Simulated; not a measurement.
Co under changes of volume

One of the cells (10.688 Å³/atom); the others are scaled copies at fixed shape and fractional positions:

```
Co
1.0
     2.47056    0.00000    0.00000
    -1.23528    2.13957    0.00000
     0.00000    0.00000    8.08823
Co
4
Direct
  0.66667 0.33333 0.75000
  0.00000 0.00000 0.50000
  0.33333 0.66667 0.25000
  0.00000 0.00000 0.00000
```

```yaml
Program: an electronic-structure code
Functional: r2SCAN
Potentials_or_basis: all-electron LAPW, scalar-relativistic
Cutoff: 290 eV (chosen from the basis error)
Basis_error_allowed: 0.002 eV/atom
k_mesh: 12 × 12 × 4
Occupations: fermi-dirac, width 0.05 eV
Spin: collinear spin, ferromagnetic start
Starting_moments: "[2.0, 2.0, 2.0, 2.0] μB"
```

```csv
volume (Å³/atom),energy over the lowest point (meV/atom),pressure (GPa),moment (μB per cell)
10.047,30.82,16.4,7.02
10.261,?,?,?
10.475,3.08,4.8,7.06
10.688,0.00,-0.1,7.08
10.902,3.05,-4.4,7.09
11.116,11.56,-8.2,7.11
11.330,24.90,-11.4,7.14
```

Question: What does the run at 10.261 Å³/atom give?

Answer: Energy over the lowest point 13.04 meV/atom; pressure 10.3 GPa; moment 7.04 μB per cell.

Worked out: A Birch-Murnaghan fit of order 3 (a polynomial in V^(-2/3)) to the other rows has its minimum at 10.68 Å³/atom with B0 = V·E''(V) = 230 GPa and B' = 4.9 at fixed shape and positions, which overstates the stiffness. It gives 13.06 meV/atom at 10.261 Å³/atom, against the run's 13.04, and -dE/dV = 10.3 GPa, against 10.3. A straight line through the other rows of the moment, of slope 0.0889 μB per Å³/atom, gives 7.04 μB, against the run's 7.04.

Energies are extrapolated to zero smearing.

Cost: 7 timed runs behind this (r2SCAN single point; inputs of 4 atoms) took 38 to 44 s of wall time each (median 41 s), on 4 threads of Intel Xeon Platinum 8375C (Ice Lake). Launch command: `dft run input.yaml --threads 4 --pin off --max-ram 12288MiB --backend cpu --events-out ev --progress --plain --runs-dir out`. The hosts were shared, so the times are rough. The program was a development build.
